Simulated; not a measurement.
**A point defect in SiO$_{2}$**

The calculation used DFT PBE, scalar-relativistic, plane waves, PAW. Run with 420 eV cutoff, 2×2×2 k-mesh, shifted by half a step, Gaussian smearing of 0.01 eV, collinear spin.

Host crystal, relaxed:

```xyz
12
Lattice="5.0833 0.0000 0.0000 0.0000 5.0833 0.0000 0.0000 0.0000 7.0989" Properties=species:S:1:pos:R:3 pbc="T T T"
Si    3.5891    3.5891    3.5494
Si    4.0358    1.0475    5.3242
Si    1.0475    4.0358    1.7747
Si    1.4942    1.4942    0.0000
O     4.6074    3.8574    2.3121
O     0.4758    1.2258    5.8616
O     3.8574    4.6074    4.7868
O     1.3158    3.0175    0.5374
O     1.2258    0.4758    1.2373
O     2.0658    3.7675    3.0120
O     3.0175    1.3158    6.5615
O     3.7675    2.0658    4.0869
```

Supercell of 48 atoms, rows in host cell vectors: 1 1 1; 1 -1 -1; -1 1 -1. Atoms relax at the host's cell, keeping the symmetry that the supercell leaves at the site. The cell is small, so energies carry finite-size errors of tenths of an eV. The host's Kohn–Sham gap is 5.51 eV. Atoms are taken from and returned to the elements' standard states. Charged cells are corrected for image charges with the computed static dielectric tensor (mean 4.0) and aligned with the host's potential at far atoms (alignment terms reach 0.29 eV). No band-filling term is added, and the Fermi level counts from the host's valence band top.

Starting moments were lost in some runs.

The defect is an interstitial at (0.125, 0.125, 0.500) of the host cell.

| charge | E_f at the valence band top (eV) | over the neutral state (eV) | moment (μB) | largest move (Å) | atoms near the site |
| --- | --- | --- | --- | --- | --- |
| +1 | -0.20 | -4.13 | 0.00 | 0.97 | 2 O at 1.98 Å, 2 O at 2.61 Å, 2 Si at 2.86 Å, 2 O at 2.96 Å |
| 0 | 3.93 | 0.00 | 1.00 | 0.81 | 2 O at 2.64 Å, 2 O at 2.87 Å |

Among the charges computed the stable one is +1 at the valence band top, changing to 0 at 4.13 eV. Other sites of the defect weren't tried.

(1) Which element is it? Judge by the nearest distance in charge 0 and covalent radii.
A. H
B. Ge
C. Cu
D. P
E. F

## Answers

(1) C. The nearest neighbour is O at 2.64 Å, and the summed covalent radii with O are 1.98 Å for Cu, 1.23 Å for F, 1.86 Å for Ge, 0.97 Å for H, 1.73 Å for P, so Cu fits best. Bonds can miss such sums by a tenth of an ångström or more.

Timing: 6 of the runs behind this took 1.4 s to 14 min of wall time each (median 26 s), on 1 to 4 threads of Arm Neoverse V1 or Arm Neoverse V2 (where recorded). Of these: PBE single point (48 atoms), 13 s on 4 threads; PBE relaxation (2 runs, 49 atoms), 13 to 14 min each on 4 threads. Launch command of the longest: `dft run input.yaml --threads 4 --pin off --max-ram 10240MiB --backend cpu --events-out ev --progress --plain --runs-dir out`. This isn't a like-for-like benchmark. Some machines were shared with other jobs. The program was a development build.
